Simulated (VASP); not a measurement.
# AlP (F-43m) in VASP: notebook

Runs on AlP. Level: PBE. Tasks: G0W0 quasiparticle levels.

All numbers are computed with VASP 6.6.1; they aren't measurements. Logs are shortened: lines on timing, memory, paths and dates and some standing lists are left out, and cuts for length are marked.

## 1. The crystal as given

Symmetry: F-43m, No. 216, cubic system. Conventional cell: a = 5.451 Å, b = 5.451 Å, c = 5.451 Å, α = 90.00°, β = 90.00°, γ = 90.00°. P (site symmetry -43m) has 4 Al at 2.36 Å as nearest neighbours. Al (site symmetry -43m) has 4 P at 2.36 Å as nearest neighbours.

## 2. G0W0 quasiparticle levels, PBE

Input file POSCAR:

```
AlP
1.0
    0.0000000000      2.7255000000      2.7255000000
    2.7255000000      0.0000000000      2.7255000000
    2.7255000000      2.7255000000      0.0000000000
P Al
1 1
Direct
    0.7500000000      0.7500000000      0.7500000000
    0.0000000000      0.0000000000      0.0000000000
```

Input file INCAR.step1:

```
  ALGO = Normal
  EDIFF = 1E-8
  ENCUT = 450
  GGA = PE
  ISMEAR = 0
  LASPH = True
  LCHARG = False
  LREAL = False
  LWAVE = True
  NELM = 100
  PREC = Accurate
  SIGMA = 0.01
```

Input file INCAR.step2:

```
  ALGO = Exact
  EDIFF = 1E-8
  ENCUT = 450
  GGA = PE
  ISMEAR = 0
  ISTART = 1
  LASPH = True
  LCHARG = False
  LOPTICS = True
  LREAL = False
  LWAVE = True
  NBANDS = 16
  NELM = 1
  PREC = Accurate
  SIGMA = 0.01
```

Input file INCAR.step3:

```
  ALGO = EVGW0
  EDIFF = 1E-8
  ENCUT = 450
  ENCUTGW = 75
  GGA = PE
  ISMEAR = 0
  ISTART = 1
  LASPH = True
  LCHARG = False
  LREAL = False
  LWAVE = False
  NBANDS = 16
  NBANDSGW = 12
  NELMGW = 1
  NOMEGA = 48
  PREC = Accurate
  PRECFOCK = Fast
  SIGMA = 0.01
```

Input file KPOINTS:

```
k-points
0
Gamma
  3 3 3
```

Potentials or basis: VASP PAW PBE potentials, release 64 (P_GW, Al_GW).

Run with:

```bash
cat potpaw_PBE.64/P_GW/POTCAR potpaw_PBE.64/Al_GW/POTCAR > POTCAR
cp INCAR.step1 INCAR
mpirun -np 1 vasp_std > vasp.out
cp INCAR.step2 INCAR
mpirun -np 1 vasp_std > vasp.out
cp INCAR.step3 INCAR
mpirun -np 1 vasp_std > vasp.out
```

OUTCAR:

```text
EDIFF = 1E-8
   ENCUT = 450
   ENCUTGW = 75
   GGA = PE
   ISMEAR = 0
   ISTART = 1
   LASPH = True
   LREAL = False
   NELMGW = 1
   PREC = Accurate
   PRECFOCK = Fast

 Found      4 irreducible k-points:

 Following reciprocal coordinates:
            Coordinates               Weight
  0.000000  0.000000  0.000000      1.000000
  0.333333  0.000000  0.000000      8.000000
  0.333333  0.333333  0.000000      6.000000
 -0.333333  0.333333  0.000000     12.000000
   k-points           NKPTS =      4   k-points in BZ     NKDIM =     27   number of bands    NBANDS=     16
   number of dos      NEDOS =    301   number of ions     NIONS =      2
   total plane-waves  NPLWV =  21952
   dimension x,y,z NGX =    28 NGY =   28 NGZ =   28
   dimension x,y,z NGXF=    56 NGYF=   56 NGZF=   56
   ions per type =               1   1
   NGX,Y,Z   is equivalent  to a cutoff of  12.08, 12.08, 12.08 a.u.
   NGXF,Y,Z  is equivalent  to a cutoff of  24.15, 24.15, 24.15 a.u.
 SYSTEM =  unknown system
   PREC   = accura    normal or accurate (medium, high low for compatibility)
   ISTART =      1    job   : 0-new  1-cont  2-samecut
   ICHARG =      0    charge: 1-file 2-atom 10-const
   ISPIN  =      1    spin polarized calculation?
   LNONCOLLINEAR =      F non collinear calculations
   LSORBIT =      F    spin-orbit coupling
   LASPH  =      T    aspherical Exc in radial PAW
   ENCUT  =  450.0 eV  33.07 Ry    5.75 a.u.   6.67  6.67  6.67*2*pi/ulx,y,z
   NELM   =     60;   NELMIN=  2; NELMDL=  0     # of ELM steps
   EDIFF  = 0.1E-07   stopping-criterion for ELM
   LREAL  =      F    real-space projection
   EDIFFG = 0.1E-06   stopping-criterion for IOM
   NSW    =      0    number of steps for IOM
   IBRION =     -1    ionic relax: 0-MD 1-quasi-New 2-CG
   NFREE  =      0    steps in history (QN), initial steepest desc. (CG)
   ISIF   =      0    stress and relaxation
   ISYM   =      3    0-nonsym 1-usesym 2-fastsym
   POTIM  = 0.5000    time-step for ionic-motion
   TEBEG  =    0.0;   TEEND  =   0.0 temperature during run
   PSTRESS=    0.0 pullay stress
   NELECT =       8.0000    total number of electrons
   NUPDOWN=      -1.0000    fix difference up-down
   EMIN   =  10.00;   EMAX   =-10.00  energy-range for DOS
   EFERMI =   0.00;   METHOD = LEGACY
   ISMEAR =     0;   SIGMA  =   0.01  broadening in eV -4-tet -1-fermi 0-gaus
   EFERMI_NEDOS =   21; number of points for ismear=-14 and -15
   IALGO  =     38    algorithm
   IMIX   =      4    mixing-type and parameters
     AMIX     =   0.40;   BMIX     =  1.00
     AMIX_MAG =   1.60;   BMIX_MAG =  1.00
  volume/ion in A,a.u.               =      20.25       136.63
  Fermi-wavevector in a.u.,A,eV,Ry     =   0.953488  1.801831 12.369596  0.909140
  Thomas-Fermi vector in A             =   2.082148
   LORBIT       =      0    0 simple, 1 ext, 2 COOP (PROOUT), +10 PAW based schemes
   GGA     = PE    functional components
   LHFCALC =     T    Hartree Fock is set to
   PRECFOCK=fast      Normal, Fast or Accurate (Low or Medium for compatibility)
   ENCUT4O =  -1.0   cutoff for four orbital integrals eV
   NKREDX  =     1    reduce k-point grid by
   NKREDY  =     1    reduce k-point grid by
   NKREDZ  =     1    reduce k-point grid by
   AEXX    =    1.0000 exact exchange contribution
   HFSCREEN=    0.0000 screening length (either q_TF or 0.3 A-1)
   HFSCREENC=   0.0000 screening length for correlation (either q_TF or 0.3 A-1)
   ENCUTFOCK=  -1.0 apply spherical cutoff to Coloumb kernel
   IVDW    =     0    specifies the selected vdW correction
   LEPSILON=     F    determine dielectric tensor
   LRPA    =     F    only Hartree local field effects (RPA)
   LRPAFORCE           =     F    calculate RPA forces
   ENCUTGW             =  75.0    cutoff for response function in eV
   ENCUTGWSOFT         =  60.0    soft cutoff for Coulomb kernel in GW response function in eV
   ENCUTLF             =  -1.0    cutoff for local field effects
   NELMGW              =     1    number of iterations in solving QP/BSE equation
   NELMHF              =     1    number of iterations in the inner HF iteration
   NKREDLFX            =     1    NKREDLFY  =   1   NKREDLFZ  =   1
 non-spin polarized calculation
 Gauss-broadening in eV      SIGMA  =   0.01
  energy-cutoff  :      450.00
  volume of cell :       40.49
 maximum number of plane-waves:       893
 NGX is ok and might be reduce to    28
  NGX = 16; NGY = 16; NGZ = 16
   NGX = 13   NGY = 13   NGZ = 13
 maximum number of plane-waves:        64
 NGX is ok and might be reduce to    14

 QP shifts <psi_nk| G(iteration)W_0 |psi_nk>: iteration 1
 for sc-GW calculations column KS-energies equals QP-energies in previous step
 and V_xc(KS)=  KS-energies - (<T + V_ion + V_H > + <T+V_H+V_ion>^1  + <V_x>^1)

 k-point   1 :       0.0000    0.0000    0.0000
  band No.  KS-energies  QP-energies   sigma(KS)   V_xc(KS)     V^pw_x(r,r')   Z            occupation Imag(sigma)

      1      -7.5325      -7.5511     -11.0907     -11.0661     -18.3884       0.7561       2.0000       1.5439
      2       4.0186       4.1978     -11.7541     -11.9873     -14.4720       0.7686       2.0000       0.0857
      3       4.0186       4.1978     -11.7541     -11.9873     -14.4720       0.7686       2.0000       0.0857
      4       4.0186       4.1978     -11.7541     -11.9873     -14.4720       0.7686       2.0000       0.0857
      5       7.3455       8.3593      -8.8178     -10.1275      -5.2000       0.7741       0.0000      -0.0896
      6       8.5126       9.6411      -8.1886      -9.6479      -4.7204       0.7733       0.0000      -0.1030
      7       8.5126       9.6411      -8.1886      -9.6479      -4.7204       0.7733       0.0000      -0.1030
      8       8.5126       9.6411      -8.1886      -9.6479      -4.7204       0.7733       0.0000      -0.1030
      9      12.7747      14.2773      -7.9757      -9.9378      -4.1382       0.7658       0.0000      -0.1846
     10      12.7747      14.2773      -7.9757      -9.9378      -4.1382       0.7658       0.0000      -0.1846
     11      14.2953      15.1740      -6.6349      -7.7231      -2.1975       0.8076       0.0000      -0.4282
     12      16.2347      17.2408      -6.6888      -7.9861      -2.0547       0.7755       0.0000      -0.6250

 k-point   2 :       0.3333    0.0000    0.0000
  band No.  KS-energies  QP-energies   sigma(KS)   V_xc(KS)     V^pw_x(r,r')   Z            occupation Imag(sigma)

      1      -6.4231      -6.3559     -11.3452     -11.4445     -18.3317       0.6769       2.0000       1.1721
      2      -0.3697      -0.5348     -10.6902     -10.4656     -14.3445       0.7349       2.0000       0.2122
      3       3.3930       3.5054     -11.5618     -11.7084     -14.3647       0.7670       2.0000       0.0906
      4       3.3930       3.5054     -11.5618     -11.7084     -14.3647       0.7670       2.0000       0.0906
      5       7.0417       8.0438      -8.3646      -9.6493      -4.9779       0.7800       0.0000      -0.0836
      6       8.9975      10.1175      -8.0022      -9.4455      -4.4446       0.7760       0.0000      -0.1138
      7       8.9975      10.1175      -8.0022      -9.4455      -4.4446       0.7760       0.0000      -0.1138
      8      11.9581      12.9355      -8.2128      -9.5116      -3.9971       0.7526       0.0000      -0.2428
      9      13.0822      14.4231      -7.9773      -9.7322      -3.9048       0.7641       0.0000      -0.2677
     10      13.0822      14.4231      -7.9773      -9.7322      -3.9048       0.7641       0.0000      -0.2677
     11      14.3335      15.3339      -7.0434      -8.3012      -2.6728       0.7953       0.0000      -0.4083
     12      19.3092      20.8519      -7.1181      -9.1573      -2.4778       0.7565       0.0000      -0.7732

 k-point   3 :       0.3333    0.3333    0.0000
  band No.  KS-energies  QP-energies   sigma(KS)   V_xc(KS)     V^pw_x(r,r')   Z            occupation Imag(sigma)

      1      -6.0259      -5.9627     -11.4831     -11.5766     -18.3027       0.6760       2.0000       1.0566
      2      -0.0355      -0.1249     -11.0274     -10.9059     -14.6450       0.7359       2.0000       0.2024
      3       2.2577       2.2369     -11.1643     -11.1367     -14.1656       0.7563       2.0000       0.1087
      4       2.2577       2.2369     -11.1643     -11.1367     -14.1656       0.7563       2.0000       0.1087
      5       6.1650       6.9243      -7.6397      -8.6047      -4.3766       0.7869       0.0000      -0.0768
      6       7.1497       8.0490      -7.8109      -8.9580      -4.4708       0.7839       0.0000      -0.0831
      7      12.4416      13.8083      -8.6024     -10.4213      -4.4706       0.7514       0.0000      -0.2511
      8      12.4416      13.8083      -8.6024     -10.4213      -4.4706       0.7514       0.0000      -0.2511
      9      13.6936      15.0974      -8.8088     -10.6444      -4.5671       0.7648       0.0000      -0.3104
     10      14.8508      16.4316      -8.0262     -10.1043      -3.8651       0.7607       0.0000      -0.3592
     11      18.3876      19.9740      -7.8589      -9.9633      -2.9702       0.7538       0.0000      -0.7915
     12      18.3876      19.9740      -7.8589      -9.9633      -2.9702       0.7538       0.0000      -0.7915

 k-point   4 :      -0.3333    0.3333    0.0000
  band No.  KS-energies  QP-energies   sigma(KS)   V_xc(KS)     V^pw_x(r,r')   Z            occupation Imag(sigma)

      1      -5.3117      -5.2176     -11.9172     -12.0561     -18.5217       0.6777       2.0000       0.9298
      2      -0.9402      -1.1213     -10.6650     -10.4171     -14.5550       0.7306       2.0000       0.2371
      3       0.4339       0.2559     -10.3967     -10.1583     -13.5865       0.7470       2.0000       0.1624
      4       2.5228       2.5403     -11.2535     -11.2765     -14.1946       0.7593       2.0000       0.1027
      5       6.7839       7.6133      -7.7273      -8.7830      -4.3897       0.7856       0.0000      -0.0814
      6      10.4000      11.5516      -8.5543     -10.0455      -4.9274       0.7723       0.0000      -0.1494
      7      11.5511      12.7835      -8.2162      -9.8324      -4.1493       0.7626       0.0000      -0.2192
      8      11.8214      13.1978      -8.8565     -10.6622      -5.0235       0.7623       0.0000      -0.1946
      9      12.9114      14.3128      -7.9814      -9.8046      -4.0419       0.7686       0.0000      -0.2518
     10      12.9183      14.0036      -7.8810      -9.3301      -3.2712       0.7490       0.0000      -0.3302
     11      19.2473      20.6885      -6.8787      -8.7317      -2.4092       0.7778       0.0000      -0.7552
     12      19.7016      21.1248      -6.9123      -8.7127      -2.3057       0.7905       0.0000      -0.8642
```

Wall time 24 s (1 thread of Intel Xeon Platinum 8259CL at 2.50GHz (Skylake/Cascade Lake), shared host); peak memory 0.24 GiB.

The run converged, but some of its settings lie outside the range that counts as converged, so its numbers aren't taken as properties of the crystal.

Results:

* Band gap on the k mesh, mean-field level: 2.15 eV, indirect (least direct gap 3.33 eV)
* Quasiparticle gap: 2.73 eV
* Least direct quasiparticle gap: 4.16 eV

Caveat: the k mesh is coarse (spacing up to 0.67 Å⁻¹), so the values aren't converged; bands, screening cutoff and mesh are small and nothing is extrapolated, so the quasiparticle values aren't converged; an odd mesh through Γ misses points on the zone boundary, where band edges often lie.

## 3. G0W0 quasiparticle levels, PBE

POSCAR is that of step 2.

INCAR.step1 is that of step 2.

Edit INCAR.step2 of step 2 so:

```diff
@@ -11,3 +11,3 @@
   LWAVE = True
-  NBANDS = 16
+  NBANDS = 52
   NELM = 1
```

Edit INCAR.step3 of step 2 so:

```diff
@@ -3,3 +3,3 @@
   ENCUT = 450
-  ENCUTGW = 75
+  ENCUTGW = 50
   GGA = PE
@@ -11,3 +11,3 @@
   LWAVE = False
-  NBANDS = 16
+  NBANDS = 52
   NBANDSGW = 12
```

KPOINTS is that of step 2.

Potentials or basis: VASP PAW PBE potentials, release 64 (P_GW, Al_GW).

Run with:

```bash
cat potpaw_PBE.64/P_GW/POTCAR potpaw_PBE.64/Al_GW/POTCAR > POTCAR
cp INCAR.step1 INCAR
mpirun -np 1 vasp_std > vasp.out
cp INCAR.step2 INCAR
mpirun -np 1 vasp_std > vasp.out
cp INCAR.step3 INCAR
mpirun -np 1 vasp_std > vasp.out
```

OUTCAR:

```text
EDIFF = 1E-8
   ENCUT = 450
   ENCUTGW = 50
   GGA = PE
   ISMEAR = 0
   ISTART = 1
   LASPH = True
   LREAL = False
   NELMGW = 1
   PREC = Accurate
   PRECFOCK = Fast

 Found      4 irreducible k-points:

 Following reciprocal coordinates:
            Coordinates               Weight
[... 87 lines left out ...]
      2       4.0186       3.8167     -12.2483     -11.9873     -14.4720       0.7736       2.0000       0.0807
      3       4.0186       3.8167     -12.2483     -11.9873     -14.4720       0.7736       2.0000       0.0807
      4       4.0186       3.8167     -12.2483     -11.9873     -14.4720       0.7736       2.0000       0.0807
      5       7.3455       7.8926      -9.4213     -10.1275      -5.2000       0.7747       0.0000      -0.0989
      6       8.5126       9.0566      -8.9335      -9.6479      -4.7204       0.7615       0.0000      -0.1013
      7       8.5126       9.0566      -8.9335      -9.6479      -4.7204       0.7615       0.0000      -0.1013
      8       8.5126       9.0566      -8.9335      -9.6479      -4.7204       0.7615       0.0000      -0.1013
      9      12.7747      13.4650      -9.0362      -9.9378      -4.1382       0.7656       0.0000      -0.1771
     10      12.7747      13.4650      -9.0362      -9.9378      -4.1382       0.7656       0.0000      -0.1771
     11      14.2953      14.3503      -7.6537      -7.7231      -2.1975       0.7941       0.0000      -0.4304
     12      16.2347      16.3430      -7.8437      -7.9861      -2.0547       0.7603       0.0000      -0.6102
[... 36 lines left out ...]
      1      -5.3117      -5.4223     -12.2181     -12.0561     -18.5217       0.6825       2.0000       0.8660
      2      -0.9402      -1.4115     -11.0644     -10.4171     -14.5550       0.7281       2.0000       0.2229
      3       0.4339      -0.0778     -10.8446     -10.1583     -13.5865       0.7457       2.0000       0.1431
      4       2.5228       2.1752     -11.7331     -11.2765     -14.1946       0.7613       2.0000       0.0912
      5       6.7839       7.0850      -8.3965      -8.7830      -4.3897       0.7789       0.0000      -0.0872
      6      10.4000      10.9406      -9.3494     -10.0455      -4.9274       0.7766       0.0000      -0.1479
      7      11.5511      12.1049      -9.0863      -9.8324      -4.1493       0.7423       0.0000      -0.2112
      8      11.8214      12.5065      -9.7342     -10.6622      -5.0235       0.7384       0.0000      -0.1862
      9      12.9114      13.4960      -9.0340      -9.8046      -4.0419       0.7586       0.0000      -0.2406
     10      12.9183      13.3160      -8.7960      -9.3301      -3.2712       0.7447       0.0000      -0.3210
     11      19.2473      19.5528      -8.3291      -8.7317      -2.4092       0.7589       0.0000      -0.7266
     12      19.7016      19.9369      -8.4041      -8.7127      -2.3057       0.7624       0.0000      -0.8382
```

Wall time 32 s (1 thread of Intel Xeon Platinum 8259CL at 2.50GHz (Skylake/Cascade Lake), shared host); peak memory 0.24 GiB.

These settings aren't checked as converged: the numbers below hold their error.

What came out:

```
Band gap on the k mesh, mean-field level : 2.15 eV, indirect (least direct gap 3.33 eV)
Quasiparticle gap                        : 2.60 eV
Least direct quasiparticle gap           : 4.08 eV
```

Caveat: the k mesh is coarse (spacing up to 0.67 Å⁻¹), so the values aren't converged; bands, screening cutoff and mesh are small and nothing is extrapolated, so the quasiparticle values aren't converged; an odd mesh through Γ misses points on the zone boundary, where band edges often lie.

(Continued in part 2 of 2.)
